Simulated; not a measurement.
**Relaxing HgBr**

Level of theory: DFT PBEsol, scalar-relativistic, plane waves, PAW. Run with 420 eV cutoff, 6×6×4 k-mesh, Gaussian smearing of 0.02 eV, no spin polarisation.

What was changed: uniaxial strain along a, with b, c and atoms relaxed: -1.0 %.

Spin–orbit coupling is left out, which can shift energies with elements as heavy as these.

Command:

```bash
dft run input.yaml --threads 1 --pin off --max-ram 2560MiB --backend cpu --events-out ev --progress --plain --runs-dir out
```

Input:

```yaml
crystal:
  lattice:
    - [4.5629616567, 0.0, 0.0]
    - [0.0, 4.6205748089, 0.0]
    - [0.0, 0.0, 11.2057283281]
  atoms:
    - { symbol: Hg, position: [0.0, 0.0, 0.1154026784] }
    - { symbol: Hg, position: [0.5, 0.5, 0.3845973216] }
    - { symbol: Hg, position: [0.5, 0.5, 0.6154026784] }
    - { symbol: Hg, position: [0.0, 0.0, 0.8845973216] }
    - { symbol: Br, position: [0.0, 0.0, 0.3449289242] }
    - { symbol: Br, position: [0.5, 0.5, 0.1550710758] }
    - { symbol: Br, position: [0.5, 0.5, 0.8449289242] }
    - { symbol: Br, position: [0.0, 0.0, 0.6550710758] }
basis:
  ecutwfc: 420
kpoints:
  mp_grid: { grid: [6, 6, 4] }
hamiltonian:
  xc: pbesol
scf:
  occupations: { method: gaussian, width: 0.02 }
output:
  forces: true
  stress: true
  eigenvalues: true
relax:
  adjacent_minimum: "off"
  f_tol: 0.008
  max_steps: 40
  cell: { stress_tol: 0.015, fix: [a, angles] }
```

F is the free energy. Steps run on the plane waves of an earlier cell, but the last one, and at times one on the way, on a freshly chosen basis, so a repeated geometry can differ a little in energy. The held parts of the cell keep their stress, so P needn't end at zero.

Steps:

```
step F − F(1) (eV) largest force component (eV/Å) V (Å³/atom) P (GPa)
   1         0.0000                           0.031       29.532    -0.05
   2        -0.0003                           0.073       29.559     0.09
   3        -0.0009                           0.010       29.570     0.06
   4        -0.0006                           0.017       29.737    -0.07
   5        -0.0009                           0.010       29.655     0.03
   6        -0.0009                           0.000       29.659     0.02
   7        -0.0010                           0.000       29.659     0.02
```

Relaxed structure:

```xyz
8
Lattice="4.5630 0.0000 0.0000 0.0000 4.6525 0.0000 0.0000 0.0000 11.1767" Properties=species:S:1:pos:R:3 pbc="T T T"
Hg    0.0000    0.0000    1.2900
Hg    2.2815    2.3263    4.2984
Hg    2.2815    2.3263    6.8784
Hg    0.0000    0.0000    9.8867
Br    0.0000    0.0000    3.8551
Br    2.2815    2.3263    1.7333
Br    2.2815    2.3263    9.4434
Br    0.0000    0.0000    7.3217
```

It takes space group Immm (No. 71, orthorhombic). Conventional cell: a = 4.563 Å, b = 4.653 Å, c = 11.177 Å, α = 90.00°, β = 90.00°, γ = 90.00°. Hg (site symmetry mm2) has 1 Br at 2.57 Å and 1 Hg at 2.58 Å as nearest neighbours. Around Br (site symmetry mm2) lie 1 Hg at 2.57 Å.

The run converged. Time: 4.6 min on 1 thread of Arm Neoverse V1, on a shared host, peak memory 0.77 GiB.